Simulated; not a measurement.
**O interstitial in ZnS**

The calculation used DFT PBE, scalar-relativistic, plane waves, PAW. (420 eV cutoff, 2×2×2 k-mesh, Gaussian smearing of 0.01 eV, collinear spin in charge -1 alone)

Host crystal, relaxed:

```yaml
crystal:
  lattice:
    - [3.84616, 0.00000, 0.00000]
    - [-1.92308, 3.33087, 0.00000]
    - [0.00000, 0.00000, 12.58869]
  atoms:
    - { symbol: Zn, position: [0.66667, 0.33333, 0.75004] }
    - { symbol: Zn, position: [0.33333, 0.66667, 0.25004] }
    - { symbol: Zn, position: [0.00000, 0.00000, 0.50009] }
    - { symbol: Zn, position: [0.00000, 0.00000, 0.00009] }
    - { symbol: S, position: [0.66667, 0.33333, 0.93761] }
    - { symbol: S, position: [0.33333, 0.66667, 0.43761] }
    - { symbol: S, position: [0.00000, 0.00000, 0.68726] }
    - { symbol: S, position: [0.00000, 0.00000, 0.18726] }
```

Supercell of 32 atoms, rows in host cell vectors: 2 0 0; -2 -2 0; 0 0 -1. Atoms relax at the host's cell from a start displaced at random by 0.06 Å near the defect, so other minima may exist. The cell is small, so energies carry finite-size errors of tenths of an eV. The host's Kohn–Sham gap is 2.05 eV. Atoms are taken from and returned to the elements' standard states. Charged cells are corrected for image charges with the computed static dielectric tensor (mean 9.3) and aligned with the host's potential at far atoms (alignment terms reach 0.67 eV; the program doubts the alignment in some charges, where it is up to 0.67 eV). No band-filling term is added, and the Fermi level counts from the host's valence band top.

Starting moments were lost in some runs.

Defect: O interstitial at (0.312, 0.625, 0.846) of the host cell.

Problem. What is the formation energy of the neutral defect?

Solution. 0.30 eV.

Problem. Does the neutral defect carry a moment, and how do its surroundings relax?

Solution. The neutral run had no spin polarisation, so a moment wasn't tested. The nearest neighbours before are 2 S at 2.44 Å, 2 Zn at 2.47 Å, 1 S at 2.62 Å, 1 Zn at 2.65 Å, 1 Zn at 2.84 Å, 1 S at 2.89 Å; after relaxation the atoms near the site are 1 S at 1.62 Å, 1 Zn at 1.92 Å, 1 Zn at 2.50 Å, 1 S at 2.84 Å; the largest move is 1.89 Å.

Problem. Charges 0, -1, -2 were computed. Which is stable where in the gap?

Solution. Among the charges computed the stable one is 0 at the valence band top and stays so across the gap. In charge -1, -2 the extra carrier would gain by moving to a band edge of the host, so it isn't bound in the gap. In charge -1, -2 the cell has partly filled bands: a level of the defect may be part filled, the carrier may sit in the host's bands, or levels may cross between the k points, so transitions that involve it are doubtful. Other sites of the defect weren't tried. Levels between neighbouring charges: (0/-1) 2.71 eV, (-1/-2) 3.44 eV.

Timing: 7 of the runs behind this (inputs of 2 to 33 atoms) took 10 s to 6.5 min of wall time each (median 39 s), on 1 to 10 threads of Arm Neoverse V2 or Intel Xeon Platinum 8259CL (Skylake/Cascade Lake), where recorded. For example: PBE single point (32 atoms), 13 s on 4 threads; PBE relaxation (3 runs, 33 atoms), 2.4 to 6.5 min each on 4 threads. Launch command of the longest: `dft run input.yaml --threads 4 --pin off --max-ram 10240MiB --backend cpu --events-out ev --progress --plain --runs-dir out`. Each time covers all that its run computed. Some machines were shared, so the times are rough. The program was a development build.
